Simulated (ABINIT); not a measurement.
Input of an ABINIT 10.8.3 (patched build) run:

Contents of run.abi:

```
# Datasets: ground state, then fixed potential
ndtset 2

# Pseudopotentials
pp_dirpath "./"
pseudos "Si.upf, C.upf"

# Structure
acell 3.0815713524 3.0815713524 3.0815713524 Angstrom
rprim
     0.0000000000     0.7071067812     0.7071067812
     0.7071067812     0.0000000000     0.7071067812
     0.7071067812     0.7071067812     0.0000000000
ntypat 2
znucl 14 6
natom 2
typat 1 2
xred
     0.0000000000     0.0000000000     0.0000000000
     0.7500000000     0.7500000000     0.7500000000

# Plane-wave basis
ecut 41.0

# Exchange and correlation
ixc 27

# Bands and occupations
occopt 3
tsmear 0.00183747

# SCF cycle
nstep 100

# Output
iomode 3
prtwf 0
prteig 0
prtebands 0
enunit 2
prtden1 1
prtvha1 1
prtvclmb1 1
prtpot1 1
prtelf1 1

# Dataset 1
kptopt1 1
ngkpt1 10 10 10
nshiftk1 1
shiftk1 0.0 0.0 0.0
nband1 8
tolvrs1 1.0e-10

# Dataset 2: bands along G-X-W-K-G-L-U-W-L-K
iscf2 -2
getden2 1
nband2 12
nbdbuf2 2
tolwfr2 1.0e-12
kptopt2 -9
ndivsm2 5
prteig2 1
kptbounds2
     0.0000000000     0.0000000000     0.0000000000
     0.5000000000     0.0000000000     0.5000000000
     0.5000000000     0.2500000000     0.7500000000
     0.3750000000     0.3750000000     0.7500000000
     0.0000000000     0.0000000000     0.0000000000
     0.5000000000     0.5000000000     0.5000000000
     0.6250000000     0.2500000000     0.6250000000
     0.5000000000     0.2500000000     0.7500000000
     0.5000000000     0.5000000000     0.5000000000
     0.3750000000     0.3750000000     0.7500000000
```

Potentials or basis: PseudoDojo NC SR PBE v0.4.1 standard.

Run with:

```bash
$ abinit run.abi > log 2>&1
```

(1) Estimate the band gap along the path.

(2) Predict the pressure.

Results:

(1) 1.75 eV, indirect (least direct gap 4.91 eV).

(2) -1.5 GPa.

Caveat: the potentials were made for another functional, which shifts forces and pressure.

**The experiment to reproduce.**

From “Insight into the structural, elastic and electronic properties of a new orthorhombic 6O-SiC polytype”, 2020, pmc:7200658, for a bulk crystal of SiC: band gap 2.4 eV (indirect).

A measured gap of SiC is 2.4 eV (indirect; quoted in “Insight into the structural, elastic and electronic properties of a new orthorhombic 6O-SiC polytype”, 2020, pmc:7200658); the calculated 1.75 eV misses it by -0.65 eV. The value is that of HCTH407, without temperature or zero-point motion.

The HCTH407 band structure behind this (2 atoms in its input) took 53 s of wall time on one thread of Arm Neoverse V1. The host was shared with other jobs, which can slow a run.
